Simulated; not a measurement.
# Bi2Pt (Insizwaite): elastic constants, part 2 of 2

Aim: for Bi2Pt (Insizwaite), relax to small forces and stress and compute the elastic constants.

DFT PBE, scalar-relativistic, plane waves, PAW. Earlier steps stand in the parts before.

## 3. Strained cells: the elastic tensor

The input, input.yaml:

```yaml
crystal:
  lattice:
    - [6.8361132959, 0.0, 0.0]
    - [0.0, 6.8361132959, 0.0]
    - [0.0, 0.0, 6.8361132959]
  atoms:
    - { symbol: Bi, position: [0.3701924356, 0.3701924356, 0.3701924356] }
    - { symbol: Bi, position: [0.1298075644, 0.6298075644, 0.8701924356] }
    - { symbol: Bi, position: [0.8701924356, 0.1298075644, 0.6298075644] }
    - { symbol: Bi, position: [0.6298075644, 0.8701924356, 0.1298075644] }
    - { symbol: Bi, position: [0.6298075644, 0.6298075644, 0.6298075644] }
    - { symbol: Bi, position: [0.8701924356, 0.3701924356, 0.1298075644] }
    - { symbol: Bi, position: [0.1298075644, 0.8701924356, 0.3701924356] }
    - { symbol: Bi, position: [0.3701924356, 0.1298075644, 0.8701924356] }
    - { symbol: Pt, position: [0.0, 0.0, 0.0] }
    - { symbol: Pt, position: [0.5, 0.0, 0.5] }
    - { symbol: Pt, position: [0.5, 0.5, 0.0] }
    - { symbol: Pt, position: [0.0, 0.5, 0.5] }
basis:
  ecutwfc: 420
kpoints:
  mp_grid: { grid: [6, 6, 6] }
hamiltonian:
  xc: pbe
scf:
  occupations: { method: fermi_dirac, width: 0.15 }
output:
  forces: true
  stress: true
  eigenvalues: true
elastic:
  mode: relaxed_ion
  amplitude: 0.005
  stencil: two_point
```

The run is started by

```
dft run input.yaml --threads 4 --pin off --max-ram 10240MiB --backend cpu --events-out ev --progress --plain --runs-dir out
```

The log of the run:

```text
Warning: RAYON_NUM_THREADS=4 ignored (pool sized by the plan → 4); use --threads N
band count auto-derived: 125 (N_el = 192.0; filled up to band 96; 116 by the electrons, moments and atoms)
Engine: dft, x86_64-unknown-linux-gnu
Pseudopotentials: kind: paw
Pseudopotential: Bi, paw, valence charge 15, recommended cutoff 420 eV (normal), Bi.paw
Pseudopotential: Pt, paw, valence charge 18, recommended cutoff 420 eV (normal), Pt.paw
Functional definition: PBE
  parameter kappa = 0.804
  parameter beta = 0.06672455060314922
  exchange = pbe_x(kappa = kappa, mu = beta*pi^2/3)
  correlation = pbe_c(beta = beta)
Crystal: 12 atoms, lattice volume = 319.468 Å³
Basis set: ecut = 420 eV, 6235 PW (Γ), exchange–correlation on 96×96×96 points (8 copies of the dense FFT grid, shifted against one another)
Bands: 125, of which v1, the nominal top of the filled ones, is band 96 counted from 1 (95 counted from 0)
Symmetry: 24 space group operations
Space group: Pa-3 (ITA 205), of the structure as read, at distance tolerance 6.8e-5 Å
k-points: 24 of 216
Non-local potential: Bi, projectors of the file, l = 0: 2, l = 1: 2, l = 2: 2, l = 3: 2
Non-local potential: Pt, projectors of the file, l = 0: 3, l = 1: 2, l = 2: 2, l = 3: 1
PAW form: soft (Blöchl's): semilocal exchange-correlation on the pseudo side does not see the compensation charge
PAW one-centre angular grid: Bi, 590 points (default); XC on 64 Gauss nodes
PAW one-centre angular grid: Pt, 590 points (default); XC on 64 Gauss nodes
Initial density: superposition of atomic densities (neutral atoms: chi_scale 0, normalization atom), corrected by the library's trained network
Initial wavefunctions: pseudopotential atomic-orbital guess
Functional: x = pbe(κ = 0.804, μ = 0.2195149727645171), c = pbe(β = 0.06672455060314922)
SCF iter   1: F=—  HF=-149267.425517 eV  |F-HF|=—  |Δ(HF+E_count)|=         —  Δρ=2.11e-3  dr2=2.18e-2  ethr=1.77e-3  ⟨swp⟩=6.2  Hψ=11648  notcnv=0  defer=212
preconditioner: auto → Kerker (q_TF=auto, 2.506 Å⁻¹)  [metal: Δε(μ)=0.042 eV  Ē_g=18.527 eV  σ=0.150 eV  W_gap=0.07  n_scr=80 (ndim 8)  ℏωp=26.3 eV  f_vac=0.000  D(μ)=4.94/eV (n_scr^D=26)]
SCF iter   2: F=—  HF=-149267.427806 eV  |F-HF|=—  |Δ(HF+E_count)|=   2.29e-3  Δρ=1.10e-3  dr2=5.81e-3  ethr=1.13e-5  ⟨swp⟩=2.8  Hψ=5449  notcnv=0  defer=212
SCF iter   3: F=—  HF=-149267.427498 eV  |F-HF|=—  |Δ(HF+E_count)|=   3.08e-4  Δρ=2.33e-4  dr2=2.85e-4  ethr=3.03e-6  ⟨swp⟩=2.2  Hψ=3317  notcnv=0  defer=212
SCF iter   4: F=—  HF=-149267.427413 eV  |F-HF|=—  |Δ(HF+E_count)|=   8.51e-5  Δρ=6.20e-5  dr2=1.46e-5  ethr=1.49e-7  ⟨swp⟩=2.2  Hψ=4897  notcnv=0  defer=212
SCF iter   5: F=—  HF=-149267.427199 eV  |F-HF|=—  |Δ(HF+E_count)|=   2.13e-4  Δρ=2.17e-5  dr2=2.37e-6  ethr=7.61e-9  ⟨swp⟩=2.3  Hψ=4259  notcnv=0  defer=212
SCF iter   6: F=—  HF=-149267.427199 eV  |F-HF|=—  |Δ(HF+E_count)|=   7.67e-8  Δρ=6.43e-6  dr2=1.90e-7  ethr=1.23e-9  ⟨swp⟩=2.9  Hψ=5410  notcnv=0  defer=212
SCF iter   7: F=—  HF=-149267.427199 eV  |F-HF|=—  |Δ(HF+E_count)|=   2.58e-8  Δρ=1.82e-6  dr2=1.56e-8  ethr=9.90e-11  ⟨swp⟩=2.0  Hψ=3700  notcnv=0  defer=212
SCF iter   8: F=—  HF=-149267.427199 eV  |F-HF|=—  |Δ(HF+E_count)|=   1.05e-9  Δρ=6.34e-7  dr2=1.16e-9  ethr=8.14e-12  ⟨swp⟩=2.0  Hψ=3684  notcnv=0  defer=212
SCF iter   9: F=—  HF=-149267.427199 eV  |F-HF|=—  |Δ(HF+E_count)|=  1.75e-10  Δρ=1.36e-7  dr2=7.62e-11  ethr=6.04e-13 (applied; sched 1.00e-12)  ⟨swp⟩=2.0  Hψ=3702  notcnv=0  defer=220
SCF iter  10: F=—  HF=-149267.427199 eV  |F-HF|=—  |Δ(HF+E_count)|=  1.16e-10  Δρ=3.61e-8  dr2=3.71e-12  ethr=3.97e-14 (applied; sched 1.00e-12)  ⟨swp⟩=2.0  Hψ=3708  notcnv=0  defer=238
SCF iter  11: F=—  HF=-149267.427199 eV  |F-HF|=—  |Δ(HF+E_count)|=  5.82e-11  Δρ=7.90e-9  dr2=1.90e-13  ethr=1.93e-15 (applied; sched 1.00e-12)  ⟨swp⟩=2.0  Hψ=3770  notcnv=0  defer=277
SCF iter  12: F=-149267.427199 eV  HF=-149267.427199 eV  |F-HF|=2.91e-11  |Δ(HF+E_count)|=  5.82e-11  Δρ=2.80e-9  dr2=2.21e-14  ethr=1.00e-12  ⟨swp⟩=12.2  Hψ=13907  notcnv=0
SCF 1 converged in 12 iterations: F = -149267.427199 eV  dr2 = 2.21e-14
Crystal: 12 atoms, lattice volume = 317.871 Å³
Basis set: ecut = 420 eV, 6211 PW (Γ), exchange–correlation on 96×96×96 points (8 copies of the dense FFT grid, shifted against one another)
Symmetry: 8 space group operations
k-points: 64 of 216
Initial density: handed on by an earlier stage of this run
Initial wavefunctions: pseudopotential atomic-orbital guess (no wavefunctions were taken with the density)
iter 1 solved again at ethr=2.44e-4 eV; its pass at ethr=3.10e-3 eV (dr2=4.68e-1 eV) is discarded
SCF iter   1: F=—  HF=-149267.563659 eV  |F-HF|=—  |Δ(HF+E_count)|=         —  Δρ=1.21e-2  dr2=4.69e-1  ethr=2.44e-4  ⟨swp⟩=3.3  Hψ=40719  notcnv=0
preconditioner: auto → Kerker (q_TF=auto, 2.508 Å⁻¹)  [metal: Δε(μ)=0.019 eV  Ē_g=18.443 eV  σ=0.150 eV  W_gap=0.03  n_scr=80 (ndim 8)  ℏωp=26.3 eV  f_vac=0.000  D(μ)=4.76/eV (n_scr^D=26)]
SCF iter   2: F=—  HF=-149267.449938 eV  |F-HF|=—  |Δ(HF+E_count)|=   1.14e-1  Δρ=5.22e-3  dr2=9.40e-2  ethr=2.44e-4  ⟨swp⟩=1.0  Hψ=8010  notcnv=0
SCF iter   3: F=—  HF=-149267.424331 eV  |F-HF|=—  |Δ(HF+E_count)|=   2.56e-2  Δρ=9.58e-4  dr2=3.32e-3  ethr=4.90e-5  ⟨swp⟩=3.0  Hψ=15662  notcnv=0
SCF iter   4: F=—  HF=-149267.423695 eV  |F-HF|=—  |Δ(HF+E_count)|=   6.35e-4  Δρ=3.20e-4  dr2=5.34e-4  ethr=1.73e-6  ⟨swp⟩=2.0  Hψ=13899  notcnv=0
SCF iter   5: F=—  HF=-149267.423597 eV  |F-HF|=—  |Δ(HF+E_count)|=   9.85e-5  Δρ=9.43e-5  dr2=3.27e-5  ethr=2.78e-7  ⟨swp⟩=2.0  Hψ=10101  notcnv=0
SCF iter   6: F=—  HF=-149267.423537 eV  |F-HF|=—  |Δ(HF+E_count)|=   5.95e-5  Δρ=3.16e-5  dr2=3.53e-6  ethr=1.71e-8  ⟨swp⟩=2.1  Hψ=13112  notcnv=0
SCF iter   7: F=—  HF=-149267.423367 eV  |F-HF|=—  |Δ(HF+E_count)|=   1.70e-4  Δρ=5.72e-6  dr2=1.27e-7  ethr=1.84e-9  ⟨swp⟩=2.0  Hψ=10213  notcnv=0
SCF iter   8: F=—  HF=-149267.423367 eV  |F-HF|=—  |Δ(HF+E_count)|=   5.45e-8  Δρ=1.46e-6  dr2=8.43e-9  ethr=6.62e-11  ⟨swp⟩=2.0  Hψ=10693  notcnv=0
SCF iter   9: F=—  HF=-149267.423367 eV  |F-HF|=—  |Δ(HF+E_count)|=   2.76e-9  Δρ=5.45e-7  dr2=1.03e-9  ethr=4.39e-12  ⟨swp⟩=2.0  Hψ=12945  notcnv=0
SCF iter  10: F=—  HF=-149267.423367 eV  |F-HF|=—  |Δ(HF+E_count)|=    0.00e0  Δρ=1.12e-7  dr2=5.29e-11  ethr=5.39e-13 (applied; sched 1.00e-12)  ⟨swp⟩=3.0  Hψ=16275  notcnv=0
SCF iter  11: F=—  HF=-149267.423367 eV  |F-HF|=—  |Δ(HF+E_count)|=  2.91e-11  Δρ=2.89e-8  dr2=2.50e-12  ethr=2.75e-14 (applied; sched 1.00e-12)  ⟨swp⟩=2.0  Hψ=10765  notcnv=0  defer=1
SCF iter  12: F=—  HF=-149267.423367 eV  |F-HF|=—  |Δ(HF+E_count)|=    0.00e0  Δρ=7.76e-9  dr2=2.33e-13  ethr=1.30e-15 (applied; sched 1.00e-12)  ⟨swp⟩=3.0  Hψ=15466  notcnv=0  defer=1
SCF iter  13: F=-149267.423367 eV  HF=-149267.423367 eV  |F-HF|=2.91e-11  |Δ(HF+E_count)|=  2.91e-11  Δρ=2.24e-9  dr2=1.88e-14  ethr=1.00e-12  ⟨swp⟩=4.0  Hψ=22870  notcnv=0
SCF 2 converged in 13 iterations: F = -149267.423367 eV  dr2 = 1.88e-14
relax step   1: F+E_penalty+E_count = -149267.42336697 eV  Δ(F+E_penalty+E_count) = +0.000e0 eV  max|allowed force component| = 2.256e-2 eV/Å  Δτ_max = 0.0000 Å  (13 SCF iters, accepted)
[... from here on, the SCF cycles and remarks between the steps are left out ...]
relax step   2: F+E_penalty+E_count = -149267.42393248 eV  Δ(F+E_penalty+E_count) = -5.655e-4 eV  max|allowed force component| = 6.953e-3 eV/Å  Δτ_max = 0.0077 Å  (10 SCF iters, accepted)
relax step   3: F+E_penalty+E_count = -149267.42402105 eV  Δ(F+E_penalty+E_count) = -8.857e-5 eV  max|allowed force component| = 2.220e-4 eV/Å  Δτ_max = 0.0020 Å  (9 SCF iters, accepted)
relax step   4: F+E_penalty+E_count = -149267.42402110 eV  Δ(F+E_penalty+E_count) = -5.314e-8 eV  max|allowed force component| = 4.018e-6 eV/Å  Δτ_max = 0.0001 Å  (10 SCF iters, accepted)
relax step   1: F+E_penalty+E_count = -149267.42342897 eV  Δ(F+E_penalty+E_count) = +0.000e0 eV  max|allowed force component| = 2.044e-2 eV/Å  Δτ_max = 0.0000 Å  (13 SCF iters, accepted)
relax step   2: F+E_penalty+E_count = -149267.42400627 eV  Δ(F+E_penalty+E_count) = -5.773e-4 eV  max|allowed force component| = 2.747e-3 eV/Å  Δτ_max = 0.0053 Å  (10 SCF iters, accepted)
relax step   3: F+E_penalty+E_count = -149267.42400988 eV  Δ(F+E_penalty+E_count) = -3.614e-6 eV  max|allowed force component| = 1.501e-3 eV/Å  Δτ_max = 0.0007 Å  (8 SCF iters, accepted)
relax step   4: F+E_penalty+E_count = -149267.42401238 eV  Δ(F+E_penalty+E_count) = -2.497e-6 eV  max|allowed force component| = 3.988e-6 eV/Å  Δτ_max = 0.0003 Å  (12 SCF iters, accepted)
relax step   1: F+E_penalty+E_count = -149267.42632487 eV  Δ(F+E_penalty+E_count) = +0.000e0 eV  max|allowed force component| = 2.121e-2 eV/Å  Δτ_max = 0.0000 Å  (13 SCF iters, accepted)
relax step   2: F+E_penalty+E_count = -149267.42579177 eV  Δ(F+E_penalty+E_count) = +5.331e-4 eV  max|allowed force component| = 3.393e-2 eV/Å  Δτ_max = 0.0082 Å  (11 SCF iters, rejected (line search))
relax step   3: F+E_penalty+E_count = -149267.42667721 eV  Δ(F+E_penalty+E_count) = -3.523e-4 eV  max|allowed force component| = 3.168e-3 eV/Å  Δτ_max = 0.0035 Å  (10 SCF iters, accepted)
relax step   4: F+E_penalty+E_count = -149267.42668157 eV  Δ(F+E_penalty+E_count) = -4.364e-6 eV  max|allowed force component| = 1.049e-3 eV/Å  Δτ_max = 0.0005 Å  (9 SCF iters, accepted)
relax step   5: F+E_penalty+E_count = -149267.42668231 eV  Δ(F+E_penalty+E_count) = -7.433e-7 eV  max|allowed force component| = 1.233e-5 eV/Å  Δτ_max = 0.0001 Å  (12 SCF iters, accepted)
relax step   1: F+E_penalty+E_count = -149267.42632487 eV  Δ(F+E_penalty+E_count) = +0.000e0 eV  max|allowed force component| = 2.121e-2 eV/Å  Δτ_max = 0.0000 Å  (13 SCF iters, accepted)
relax step   2: F+E_penalty+E_count = -149267.42668224 eV  Δ(F+E_penalty+E_count) = -3.574e-4 eV  max|allowed force component| = 2.743e-4 eV/Å  Δτ_max = 0.0037 Å  (10 SCF iters, accepted)
relax step   3: F+E_penalty+E_count = -149267.42668231 eV  Δ(F+E_penalty+E_count) = -6.994e-8 eV  max|allowed force component| = 5.368e-5 eV/Å  Δτ_max = 0.0000 Å  (11 SCF iters, accepted)
relax step   4: F+E_penalty+E_count = -149267.42668231 eV  Δ(F+E_penalty+E_count) = -1.746e-9 eV  max|allowed force component| = 9.713e-6 eV/Å  Δτ_max = 0.0000 Å  (11 SCF iters, accepted)
iter 1 solved again at ethr=1.00e-12 eV; its pass at ethr=3.10e-3 eV (dr2=1.92e-10 eV) is discarded
SCF iter   1: F=—  HF=-149267.426734 eV  |F-HF|=—  |Δ(HF+E_count)|=         —  Δρ=5.88e-7  dr2=2.88e-10  ethr=1.00e-12  ⟨swp⟩=2.0  Hψ=38032  notcnv=0
SCF iter   2: F=—  HF=-149267.426682 eV  |F-HF|=—  |Δ(HF+E_count)|=   5.20e-5  Δρ=2.66e-7  dr2=6.06e-11  ethr=1.50e-13 (applied; sched 1.00e-12)  ⟨swp⟩=3.0  Hψ=24136  notcnv=0
SCF iter   3: F=—  HF=-149267.426682 eV  |F-HF|=—  |Δ(HF+E_count)|=  8.73e-11  Δρ=1.82e-7  dr2=2.74e-11  ethr=3.16e-14 (applied; sched 1.00e-12)  ⟨swp⟩=1.0  Hψ=10002  notcnv=0
SCF iter   4: F=—  HF=-149267.426682 eV  |F-HF|=—  |Δ(HF+E_count)|=  2.91e-11  Δρ=1.04e-7  dr2=9.15e-12  ethr=1.43e-14 (applied; sched 1.00e-12)  ⟨swp⟩=1.1  Hψ=10004  notcnv=0
SCF iter   5: F=—  HF=-149267.426682 eV  |F-HF|=—  |Δ(HF+E_count)|=  2.91e-11  Δρ=8.77e-8  dr2=6.52e-12  ethr=4.77e-15 (applied; sched 1.00e-12)  ⟨swp⟩=1.0  Hψ=10002  notcnv=0
SCF iter   6: F=—  HF=-149267.426682 eV  |F-HF|=—  |Δ(HF+E_count)|=    0.00e0  Δρ=6.97e-8  dr2=4.04e-12  ethr=3.40e-15 (applied; sched 1.00e-12)  ⟨swp⟩=1.2  Hψ=10020  notcnv=0
SCF iter   7: F=—  HF=-149267.426682 eV  |F-HF|=—  |Δ(HF+E_count)|=  2.91e-11  Δρ=5.02e-8  dr2=2.06e-12  ethr=2.11e-15 (applied; sched 1.00e-12)  ⟨swp⟩=1.0  Hψ=10000  notcnv=0
SCF iter   8: F=—  HF=-149267.426682 eV  |F-HF|=—  |Δ(HF+E_count)|=  2.91e-11  Δρ=3.11e-8  dr2=7.72e-13  ethr=1.07e-15 (applied; sched 1.00e-12)  ⟨swp⟩=1.1  Hψ=10006  notcnv=0
SCF iter   9: F=—  HF=-149267.426682 eV  |F-HF|=—  |Δ(HF+E_count)|=    0.00e0  Δρ=1.35e-8  dr2=1.41e-13  ethr=4.02e-16 (applied; sched 1.00e-12)  ⟨swp⟩=2.1  Hψ=16086  notcnv=0
iter 10 did not close the SCF: its close was put off for the readings that it lacked (scf_convergence_deferred on its scf_iter line)
SCF iter  10: F=-149267.426682 eV  HF=-149267.426682 eV  |F-HF|=0.00e0  |Δ(HF+E_count)|=    0.00e0  Δρ=7.74e-10  dr2=1.27e-15  ethr=7.35e-17 (applied; sched 1.00e-12)  ⟨swp⟩=2.1  Hψ=16338  notcnv=0  defer=1
iter 11 did not close the SCF: its close was put off for the readings that it lacked (scf_convergence_deferred on its scf_iter line)
SCF iter  11: F=-149267.426682 eV  HF=-149267.426682 eV  |F-HF|=2.91e-11  |Δ(HF+E_count)|=    0.00e0  Δρ=3.65e-10  dr2=3.68e-16  ethr=5.21e-17 (applied; sched 1.00e-12)  ⟨swp⟩=1.0  Hψ=10002  notcnv=0
iter 12 did not close the SCF: its close was put off for the readings that it lacked (scf_convergence_deferred on its scf_iter line)
SCF iter  12: F=-149267.426682 eV  HF=-149267.426682 eV  |F-HF|=5.82e-11  |Δ(HF+E_count)|=    0.00e0  Δρ=1.24e-10  dr2=6.26e-17  ethr=5.21e-17 (applied; sched 1.00e-12)  ⟨swp⟩=1.0  Hψ=10000  notcnv=0
iter 13 did not close the SCF: its close was put off for the readings that it lacked (scf_convergence_deferred on its scf_iter line)
SCF iter  13: F=-149267.426682 eV  HF=-149267.426682 eV  |F-HF|=2.91e-11  |Δ(HF+E_count)|=    0.00e0  Δρ=3.62e-11  dr2=7.67e-18  ethr=5.21e-17 (applied; sched 1.00e-12)  ⟨swp⟩=1.0  Hψ=10000  notcnv=0
SCF iter  14: F=-149267.426682 eV  HF=-149267.426682 eV  |F-HF|=2.91e-11  |Δ(HF+E_count)|=  2.91e-11  Δρ=1.23e-11  dr2=6.70e-19  ethr=1.00e-12  ⟨swp⟩=1.0  Hψ=20320  notcnv=0
SCF 22 converged in 14 iterations: F = -149267.426682 eV  dr2 = 6.70e-19
SCF converged after 12 iterations
Free energy (F): -149267.427199 eV
Harris-Foulkes:  -149267.427199 eV  (|F-HF|=2.91e-11)
Internal energy: -149267.039200 eV  (E = F + TS)
E sigma→0 (E₀):  -149267.233200 eV
Entropy (-TS):   -0.387999 eV (-32.333 meV/atom)
Fermi energy:    13.096273 eV
--- Per-component energies (eV) ---
  E_band       = -1701.252030
  E_kinetic    = 4973.789159
  E_local      = -20468.028469  (includes V_loc(G=0)·N_el)
  E_nonlocal   = 5282.824256
  E_hartree    = 7164.731421
  E_xc         = -2254.232019
  E_vxc        = -2362.121888  (∫ρ·V_xc dr)
  E_paw        = -123131.362508  (= ΣΔE_a)
  E_vpaw       = -3457.175235  (= ΣTr[D̂ρ^β])
  E_aug_tail   = -0.002702  (compensation charges beyond the density's cutoff)
  E_ewald      = -20834.758338
  E_smearing   = -0.387999  (= −TS)
  E_closure    = 0.000000  (closes the sum)
  Σ components = -149267.427199   (vs F -149267.427199, Δ=0.00e0)
--- Forces (eV/Å), atoms counted from 1 ---
  atom   1  Bi     0.00004010     0.00004010     0.00004010
  atom   2  Bi    -0.00004010    -0.00004010     0.00004010
  atom   3  Bi     0.00004010    -0.00004010    -0.00004010
  atom   4  Bi    -0.00004010     0.00004010    -0.00004010
  atom   5  Bi    -0.00004010    -0.00004010    -0.00004010
  atom   6  Bi     0.00004010     0.00004010    -0.00004010
  atom   7  Bi    -0.00004010     0.00004010     0.00004010
  atom   8  Bi     0.00004010    -0.00004010     0.00004010
  atom   9  Pt     0.00000000    -0.00000000     0.00000000
  atom  10  Pt     0.00000000    -0.00000000     0.00000000
  atom  11  Pt     0.00000000    -0.00000000    -0.00000000
  atom  12  Pt     0.00000000    -0.00000000    -0.00000000
  max |Σ_I F_I| component: 5.77e-18 eV/Å
--- Stress (GPa, compression-positive) ---
       -0.002304      -0.000000       0.000000
       -0.000000      -0.002304       0.000000
        0.000000       0.000000      -0.002304
  P = ⅓ Tr σ = -0.0023 GPa (-0.023 kbar)
--- Band table (eV; the first three rows and the last of 24) ---
  k-point 0: bands = ["-85.1212", "-85.1212", "-85.1212", "-85.1212", "-39.3999", "-39.3999", "-39.3999", "-39.3996", "-39.3996", "-39.3996", "-39.3996", "-39.3996", "-39.2857", "-39.2855", "-39.2855", "-39.2855", "-9.7074", "-9.7074", "-9.7074", "-9.6894", "-9.6116", "-9.6116", "-9.6116", "-9.5834", "-9.5834", "-9.5736", "-9.5736", "-9.5736", "-9.5630", "-9.5630", "-9.5630", "-9.5550", "-9.5550", "-9.5470", "-9.5470", "-9.5470", "-9.5383", "-9.5383", "-9.5383", "-9.5207", "-9.5207", "-9.5145", "-9.5145", "-9.5145", "-9.5107", "-9.5107", "-9.5107", "-9.4962", "-9.4962", "-9.4962", "-9.4914", "-9.4914", "-9.4779", "-9.4466", "-9.4466", "-9.4466", "0.2425", "1.9801", "1.9801", "1.9801", "2.8557", "2.8557", "2.8557", "3.8577", "7.9815", "7.9815", "7.9815", "8.6802", "8.6802", "8.6802", "9.2110", "9.2110", "9.4521", "9.4521", "9.4521", "9.7572", "9.7572", "9.7572", "10.2440", "10.2440", "10.2440", "10.3017", "10.3017", "10.3800", "10.3818", "10.3818", "10.3818", "10.4969", "10.4969", "11.1591", "11.1591", "11.1591", "11.9769", "12.7962", "12.7962", "12.7962", "13.0111", "13.0111", "13.0111", "14.1402", "16.1212", "16.1212", "16.1212", "16.1560", "16.9604", "16.9604", "16.9604", "17.5048", "17.5048", "18.9540", "18.9540", "18.9540", "19.9077", "20.3188", "20.3188", "20.3188", "20.3749", "20.3749", "20.3749", "21.2836", "21.5363", "21.5363", "21.8062", "21.8062", "21.8062"]
[... 3 lines left out ...]
--- Elastic constants: 2 strain directions × 2 members + reference (group order 24) ---
  dense FFT box of the reference and of every strained cell: 48×48×48
  strains applied: 11, 23; error gains: componentwise 1.00 (the most a stress slope's error grows in a printed constant), spectral 1.73 (1 for all six strains in a standard setting)
  C = ∂σ_k/∂η_j (tension-positive GPa; Voigt order 11 22 33 23 13 12):
       126.607     57.326     57.327      0.000     -0.000     -0.000
        57.327    126.607     57.326      0.000     -0.000     -0.000
        57.326     57.327    126.607      0.000     -0.000     -0.000
         0.000     -0.000     -0.000     19.429      0.000      0.000
         0.000     -0.000     -0.000      0.000     19.429      0.000
         0.000      0.000     -0.000      0.000      0.000     19.429
  reference stress σ⁰ (GPa):      0.002      0.002      0.002     -0.000     -0.000      0.000
  C* (energy form; C + prestress term) asymmetry max|C*_kj − C*_jk| = 1.073e-3 GPa — a small one proves nothing (zero by symmetry where the batch's group is 432, −43m or m−3m); a large one is finite-difference/SCF noise where every solve meets its electron count
  moduli (Voigt/Reuss/Hill, GPa): K = 80.42/80.42/80.42   G = 25.51/23.57/24.54   E = 66.83   ν = 0.362
  mechanically stable: yes (min eigenvalue of sym C = 19.43 GPa)
  strain η (Voigt 11):  stress-route row diagonal C_11 = 126.61 GPa, energy-path curvature d²(F+E_count+ΔE)/dδ²/Ω₀ = 126.62 GPa
         δ    σ_11 (GPa)             F (eV)   n_scf  n_hpsi   n_pw
    -5.000e-3      -0.6391     -149267.4240211      13  153295   6234   relax 4 steps, max|allowed force component| 4.02e-6 eV/Å
     5.000e-3       0.6270     -149267.4240124      14  161286   6326   relax 4 steps, max|allowed force component| 3.99e-6 eV/Å
  strain η (Voigt 23):  stress-route row diagonal C_44 = 19.43 GPa, energy-path curvature d²(F+E_count+ΔE)/dδ²/Ω₀ = 19.44 GPa
         δ    σ_23 (GPa)             F (eV)   n_scf  n_hpsi   n_pw
    -5.000e-3      -0.0971     -149267.4266823      14  205768   6268   relax 5 steps, max|allowed force component| 1.23e-5 eV/Å
     5.000e-3       0.0971     -149267.4266823      14  207364   6268   relax 4 steps, max|allowed force component| 9.71e-6 eV/Å
```

Wall time 20 min (4 threads of Intel Xeon at 2.70GHz, shared host); peak memory 2.8 GiB.

What follows for a polycrystal (Hill averages; density 12.746 g/cm³):

| quantity | value |
| --- | --- |
| bulk modulus B | 80.4 GPa |
| shear modulus G | 24.5 GPa |
| B/G | 3.28 |
| universal anisotropy index | 0.41 |
| sound speeds v_l, v_t | 2979, 1388 m/s |
| Debye temperature Θ | 156 K |

Young's modulus by Cartesian direction:

```csv
direction,E (GPa)
"(1, 0, 0)",91
"(0, 1, 0)",91
"(0, 0, 1)",91
"(1, 1, 0)",60
"(1, 0, 1)",60
"(0, 1, 1)",60
"(1, 1, 1)",54
```

## 4. Results

The summary covers parts 1 to 2.

| quantity | value |
| --- | --- |
| C11, C12, C44 (relaxed-ion) | 127, 57, 19 GPa |
| B, G, E (Hill) (relaxed-ion) | 80, 25, 67 GPa |
| Poisson ratio (relaxed-ion) | 0.36 |
| Debye temperature | 156 K |

The tensor is positive definite (least eigenvalue 19 GPa), so the crystal resists every homogeneous strain. By Pugh's rule of thumb B/G = 3.28 (over 1.75) points to a ductile solid; Young's modulus ranges from about 54 to 91 GPa with direction. Against the measured Debye temperature of Bi2Pt, 199 K (“Low-temperature thermal expansion of the topological material candidates \beta-PtBi2 and \beta-Bi2Pd”, 2022, arxiv:2204.02327), the calculated 156 K is off by -21.7 %. The runs treat Bi, Pt without spin-orbit coupling. Measured lattice constant a of Bi2Pt: 6.696 Å (“Low-temperature thermal expansion of the topological material candidates \beta-PtBi2 and \beta-Bi2Pd”, 2022, arxiv:2204.02327). This calculation gives 6.836 Å (+2.1 %). 2 values of this kind are on record (6.696 to 6.702 Å); this one was drawn at random, those with a stated uncertainty first. That is the cell relaxed with PBE. The calculation is for a static lattice.
